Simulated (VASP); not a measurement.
The system is Sc2Ge2O7.

```
Sc Ge O
1.0
     0.00000    4.81190    4.81190
     4.81190    0.00000    4.81190
     4.81190    4.81190    0.00000
Sc Ge O
4 4 14
Direct
  0.62500 0.62500 0.62500
  0.12500 0.62500 0.62500
  0.62500 0.12500 0.62500
  0.62500 0.62500 0.12500
  0.12500 0.62500 0.12500
  0.12500 0.12500 0.62500
  0.62500 0.12500 0.12500
  0.12500 0.12500 0.12500
  0.75000 0.75000 0.75000
  0.20692 0.79308 0.79308
  0.20692 0.79308 0.20692
  0.79308 0.79308 0.20692
  0.79308 0.20692 0.79308
  0.20692 0.20692 0.79308
  0.45692 0.04308 0.04308
  0.79308 0.20692 0.20692
  0.04308 0.45692 0.04308
  0.04308 0.04308 0.45692
  0.45692 0.45692 0.04308
  0.45692 0.04308 0.45692
  0.04308 0.45692 0.45692
  0.50000 0.50000 0.50000
```

The cell comes from a database or a generator and needn't be the stable form of this composition.

Base run:

```yaml
Program: VASP 6.6.1
Functional: r2SCAN
Potentials_or_basis: VASP PAW PBE potentials, release 64 (Sc_sv, Ge_d, O)
Cutoff: 520 eV
k_mesh: 4 × 4 × 4
Occupations: fermi-dirac, width 0.02 eV
Spin: no spin polarisation
```

Its results: band gap on the k mesh 4.32 eV, indirect (least direct gap 4.35 eV); pressure 0.2 GPa; largest force 0.006 eV/Å.

Question: The run is repeated on the same cell with these changes: functional from r2SCAN to PBE; further incar settings from LREAL = Auto; ALGO = Normal; EDIFF = 1e-08; NBANDS = 109 to LREAL = Auto; ALGO = Fast; EDIFF = 1e-08; NBANDS = 109. What comes out?

Answer: Band gap on the k mesh 3.81 eV, indirect (least direct gap 3.83 eV); pressure 6.7 GPa; largest force 0.274 eV/Å.

Caveats: the PAW data sets were made with another functional, which shifts forces and pressure a little (some runs).

A k mesh can miss the band edges.

Cost: of two timed runs behind this (inputs of 22 atoms), the shorter took 17 min of wall time and the longer 29 min, on one MPI rank of Intel Xeon 6975P-C (Granite Rapids). Launch command: `mpirun -np 1 vasp_std > vasp.out`. The hosts were shared, so the times are rough.
